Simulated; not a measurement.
**Does MgV2O6 in C2/m form from MgO and V2O5?**

Plane-wave DFT with scalar-relativistic PAW potentials, cutoff 420 eV, Γ-centred meshes chosen by cell and gap, Gaussian smearing with energies taken to zero width. Every cell was relaxed (cell and atoms) in a run of its own, within the symmetry of its start. Functional: PBE.

The ternary relaxed to C2/m, 9 atoms in the computed cell, a = 10.113 Å, b = 3.480 Å, c = 7.081 Å, β = 96.7°; sites (symmetry × multiplicity) Mg 2/m × 2, V m × 4, O m × 4 + m × 4 + m × 4.

Total energies hold large constants for each element; a whole number of eV per atom of each element is taken off below, which cancels in a balanced reaction.

| compound | lowest structure computed | structures tried | V (Å³/atom) | gap on mesh (eV) | E (eV per formula unit, common shift removed) |
| --- | --- | --- | --- | --- | --- |
| MgV2O6 | C2/m | 1 | 13.75 | 2.47 | -22.6225 |
| MgO | Fm-3m | 7 | 9.62 | 4.46 | -5.1390 |
| V2O5 | Pmmn | 2 | 14.27 | 2.05 | -16.7159 |

Problem. Balance the reaction and work out its energy at 0 K.

Solution. The balance is MgO + V2O5 → MgV2O6. ΔE = -0.768 eV per formula unit, -85 meV/atom, and the volume changes by 3.9 %. The ternary lies below these binaries, so it can form from them; whether it is stable also hangs on other ternaries and on other oxidation states, which this balance leaves out. Against the elements it is bound by 2.47 eV/atom, 29 times the size of this reaction energy: most of the binding is already in the binaries, and stability is decided by the small rest. A lower form of a binary that wasn't tried would raise the value, and a lower form of the ternary would lower it.

Each cell of V2O5 holds layers, and where no dispersion correction was added their binding is poorly described.

Timing: 6 timed runs behind this took 4.7 s to 8.6 min of wall time each (median 23 s), on 1 to 4 threads of various AMD EPYC, Arm Neoverse and Intel Xeon processors (where recorded). Launch command of the longest: `dft run input.yaml --threads 1 --pin off --max-ram 2560MiB --backend cpu --events-out ev --progress --plain --runs-dir out`. Some hosts were shared, and the program was a development build.
